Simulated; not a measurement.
Hf:

```
Hf
1.0
    -1.80500    1.80500    1.80500
     1.80500   -1.80500    1.80500
     1.80500    1.80500   -1.80500
Hf
1
Cartesian
  0.0000 0.0000 0.0000
```

This isn't the form of Hf at room conditions, which is hcp.

Below is the output of the program for this cell. Logs are shortened: lines on timing, memory, paths and dates and some standing lists are left out, and cuts for length are marked.

```text
Warning: RAYON_NUM_THREADS=2 ignored (pool sized by the plan → 2); use --threads N
Engine: dft, aarch64-unknown-linux-gnu
Pseudopotentials: kind: paw
Pseudopotential: Hf, paw, valence charge 26, recommended cutoff 420 eV (normal), Hf.paw
Functional definition: PBEsol
  exchange = pbesol_x
  correlation = pbesol_c
Crystal: 1 atoms, lattice volume = 23.523 Å³
Basis set: ecut = 420 eV, 459 PW (Γ), exchange–correlation on 48×48×48 points (8 copies of the dense FFT grid, shifted against one another)
Bands: 17, of which v1, the nominal top of the filled ones, is band 13 counted from 1 (12 counted from 0)
Symmetry: 48 space group operations
Space group: Im-3m (ITA 229), of the structure as read, at distance tolerance 2.9e-5 Å
k-points: 47 of 1000
Non-local potential: Hf, projectors of the file, l = 0: 3, l = 1: 2, l = 2: 2, l = 3: 3
PAW form: soft (Blöchl's): semilocal exchange-correlation on the pseudo side does not see the compensation charge
PAW frozen core: Hf, regenerated for the run's functional, and the local potential with it (the file was generated under x = pbe(κ = 0.804, μ = 0.2195149727645171), c = pbe(β = 0.06672455060314922))
PAW one-centre angular grid: Hf, 590 points (default); XC on 64 Gauss nodes
Initial density: superposition of atomic densities (neutral atoms: chi_scale 0, normalization atom), corrected by the library's trained network
Initial wavefunctions: pseudopotential atomic-orbital guess
Functional: x = pbesol(κ = 0.804, μ = 0.12345679012345678), c = pbesol(β = 0.046)
SCF iter   1: F=—  HF=-15597.801025 eV  |F-HF|=—  |Δ(HF+E_count)|=         —  Δρ=2.97e-3  dr2=1.25e-3  ethr=1.77e-3  ⟨swp⟩=4.9  Hψ=3363  notcnv=0
preconditioner: auto → Kerker (q_TF=auto, 2.774 Å⁻¹)  [metal: Δε(μ)=0.045 eV  Ē_g=18.333 eV  σ=0.050 eV  W_gap=0.21  n_scr=12 (ndim 8)  ℏωp=37.5 eV  f_vac=0.000  D(μ)=1.77/eV (n_scr^D=18)]
SCF iter   2: F=—  HF=-15597.800883 eV  |F-HF|=—  |Δ(HF+E_count)|=   1.42e-4  Δρ=1.76e-3  dr2=4.94e-4  ethr=4.82e-6  ⟨swp⟩=2.7  Hψ=1758  notcnv=0
SCF iter   3: F=—  HF=-15597.800933 eV  |F-HF|=—  |Δ(HF+E_count)|=   5.03e-5  Δρ=7.62e-4  dr2=9.13e-5  ethr=1.90e-6  ⟨swp⟩=2.0  Hψ=1129  notcnv=0
[... 68 lines left out ...]
SCF converged after 7 iterations
Free energy (F): -15597.695051 eV
Harris-Foulkes:  -15597.695051 eV  (|F-HF|=1.82e-12)
Internal energy: -15597.683295 eV  (E = F + TS)
E sigma→0 (E₀):  -15597.689173 eV
Entropy (-TS):   -0.011757 eV (-11.757 meV/atom)
Fermi energy:    24.280201 eV
--- Per-component energies (eV) ---
  E_band       = 168.582304
  E_kinetic    = 433.674244
  E_local      = -4518.910807  (includes V_loc(G=0)·N_el)
  E_nonlocal   = -1237.844505
  E_hartree    = 2173.599681
  E_xc         = -300.878617
  E_vxc        = -270.107519  (∫ρ·V_xc dr)
  E_paw        = -6809.252358  (= ΣΔE_a)
  E_vpaw       = 1414.571574  (= ΣTr[D̂ρ^β])
  E_aug_tail   = -0.000001  (compensation charges beyond the density's cutoff)
  E_ewald      = -5339.322022
  E_core_change = 1.251092  (= ΣΔE_core)
  E_smearing   = -0.011757  (= −TS)
  E_closure    = 0.000000  (closes the sum)
  Σ components = -15597.695051   (vs F -15597.695051, Δ=0.00e0)
--- Forces (eV/Å), atoms counted from 1 ---
  atom   1  Hf     0.00000000     0.00000000    -0.00000000
  max |Σ_I F_I| component: 1.56e-31 eV/Å
--- Stress (GPa, compression-positive) ---
       19.961401      -0.000000      -0.000000
       -0.000000      19.961401      -0.000000
        0.000000      -0.000000      19.961401
  P = ⅓ Tr σ = 19.9614 GPa (199.614 kbar)
--- Band table (eV; the first three rows and the last of 47) ---
  k-point 0: bands = ["-36.8396", "-4.8257", "-4.8257", "-4.8257", "13.2336", "13.2336", "13.2336", "13.3694", "13.3694", "13.3694", "13.4248", "16.5882", "25.8261", "25.8261", "25.8261", "29.2438", "29.2438"]
  k-point 1: bands = ["-36.8239", "-4.9927", "-4.8748", "-4.8272", "13.2377", "13.2424", "13.2430", "13.3603", "13.3655", "13.3660", "13.4130", "17.0572", "25.5007", "25.6865", "26.3035", "28.7590", "29.2386"]
  k-point 2: bands = ["-36.7824", "-5.4110", "-5.0015", "-4.8314", "13.2464", "13.2667", "13.2682", "13.3389", "13.3455", "13.3595", "13.3958", "18.2730", "24.7593", "25.0770", "27.6828", "28.4901", "29.3182"]
  k-point 46: bands = ["-36.5521", "-5.8984", "-5.8984", "-5.8984", "13.2132", "13.2963", "13.2963", "13.2963", "13.3860", "13.3860", "13.3860", "20.6340", "20.6340", "32.6196", "32.6196", "32.6196", "33.2910"]
--- Relaxed structure (5 steps of the walk, 5 accepted, 1 SCFs on fresh bases) ---
  F+E_penalty+E_count = -15597.69505129 eV   max|allowed force component| = 0.000e0 eV/Å   (the final SCF, on the basis selected at the relaxed cell)
  cell:  # Å, volume = 18.2535 Å³
    - [-1.658678844276744, 1.658678844276744, 1.658678844276744]
    - [1.658678844276744, -1.658678844276744, 1.658678844276744]
    - [1.658678844276744, 1.658678844276744, -1.658678844276744]
  atoms:
    - { symbol: Hf, position: [0.0, 0.0, 0.0] }
```

Q: Write the input and the command behind it.

A: Relaxation of cell and atoms with PBEsol, no spin polarisation. The files as run (others can give the same):

input.yaml
```yaml
crystal:
  lattice:
    - [-1.805, 1.805, 1.805]
    - [1.805, -1.805, 1.805]
    - [1.805, 1.805, -1.805]
  atoms:
    - { symbol: Hf, position: [0.0, 0.0, 0.0] }
hamiltonian:
  xc: pbesol
  pseudopotentials: { kind: paw }
kpoints:
  mp_grid: { grid: [10, 10, 10] }
scf:
  occupations: { method: fermi_dirac, width: 0.05 }
output:
  forces: true
  stress: true
  eigenvalues: true
  write_density: true
  write_potential: true
  elf: true
  volumetric_format: npy
relax:
  f_tol: 0.01
  max_steps: 40
  cell: { stress_tol: 0.05, p_target: 20.0 }
```

Potentials or basis: built-in PAW.
Command:
```sh
$ dft run input.yaml --threads 2 --pin off --max-ram 5632MiB --backend cpu --events-out ev --progress --plain --runs-dir out
```

Caveat: the volume moved by over 15 %; the plane-wave basis is chosen anew once the cell has moved, so the energies of steps on either side of that aren't comparable; the PAW data sets come from PBE, with cores solved anew for the run's functional, which leaves a small shift of forces and pressure.

Timing: the PBEsol cell relaxation behind this took 3.9 s of wall time on 2 threads of Arm Neoverse V2, with a peak memory of 0.31 GiB. The host was shared, so the time is rough. The program was a development build.
